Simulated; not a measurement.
TaN: clamped-ion strain scan

Level of theory: DFT PBE, scalar-relativistic, plane waves, PAW. Cutoff 420 eV, Γ-centred 18×18×18 k-points, Gaussian smearing of 0.02 eV. Spin–orbit coupling is left out, which can shift energies with elements as heavy as these. No spin polarisation. Energies are free energies at this smearing, counted from the undisturbed cell; pressure is positive in compression.

The undisturbed cell (as given, not relaxed at this level; it stands at 14.5 GPa; this rock-salt form isn't the usual structure):

```xyz
2
Lattice="0.0000 2.1790 2.1790 2.1790 0.0000 2.1790 2.1790 2.1790 0.0000" Properties=species:S:1:pos:R:3 pbc="T T T"
Ta    2.1790    2.1790    2.1790
N     0.0000    0.0000    0.0000
```

The cell is strained by ε times the Voigt pattern (1, -1, 0, 0, 0, 0) (xx, yy, zz, yz, xz, xy; engineering shear) with fractional coordinates fixed. The cell is metallic on the mesh throughout. At 15 GPa the given cell is far from its own equilibrium, so these figures belong to a strongly strained crystal.

Over the sampled range (-0.1000 to 0.0875), is the undisturbed cell the lowest point?

Yes, every other sampled point lies higher.

The scan:

| ε | ΔE (meV/atom) |
| --- | --- |
| -0.1000 | 443.4 |
| -0.0500 | 110.8 |
| 0.0000 | 0.0 |
| 0.0125 | 7.0 |
| 0.0250 | 28.3 |
| 0.0375 | 63.2 |
| 0.0625 | 170.2 |
| 0.0750 | 244.8 |
| 0.0875 | 335.8 |

Cost: 9 runs of about 4.8 core-minutes in all, on Intel Xeon Processor @ 2.50GHz (Skylake/Cascade Lake) (shared hosts).